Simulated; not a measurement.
CaF$_{2}$: two-dimensional strain map

Computed with DFT PBE, scalar-relativistic, plane waves, PAW. Settings: plane waves to 420 eV, k-mesh 8×8×8 (Γ-centred), Gaussian smearing 0.05 eV. No spin polarisation. Energies are free energies at this smearing, counted from the undisturbed cell; pressure is positive in compression.

The starting cell (as given, not relaxed at this level; it stands at 2.2 GPa):

```
CELL_PARAMETERS angstrom
0.00000 2.73125 2.73125
2.73125 0.00000 2.73125
2.73125 2.73125 0.00000
ATOMIC_POSITIONS crystal
Ca 0.00000 0.00000 0.00000
F 0.25000 0.25000 0.25000
F 0.75000 0.75000 0.75000
```

The cell is strained by p along both x and y and by q along z, fractional coordinates fixed. Points are written (p, q).

p was sampled at -0.080, -0.040, 0.000, 0.040, 0.080 and q at -0.080, -0.040, 0.000, 0.040, 0.080.

Question: Where on the computed points is the energy highest, and how high?

Answer: At (-0.080, -0.080): 323.2 meV/atom.

Question: Away from (0, 0), which computed point is lowest?

Answer: (0.000, 0.040): 3.3 meV/atom.

The map, in meV/atom:

| p \ q | -0.080 | -0.040 | 0.000 | 0.040 | 0.080 |
| --- | --- | --- | --- | --- | --- |
| -0.080 | 323.2 | 228.5 | 168.9 | 139.6 | 136.6 |
| -0.040 | 148.9 | 82.4 | 46.4 | 36.2 | 48.4 |
| 0.000 | 65.7 | 19.4 | 0.0 | 3.3 | 25.8 |
| 0.040 | 51.7 | 19.3 | 11.4 | 23.7 | 52.8 |
| 0.080 | 89.9 | 66.8 | 66.2 | 84.1 | 117.1 |

Cost: 25 of the runs behind this (PBE single point; inputs of 3 atoms) took 1.2 to 3.2 s of wall time each (median 2.3 s), on one thread of Arm Neoverse V1. Launch command: `dft run input.yaml --threads 1 --pin off --max-ram 2560MiB --backend cpu --events-out ev --progress --plain --runs-dir out`. The hosts were shared, so the times are rough. The program was a development build.
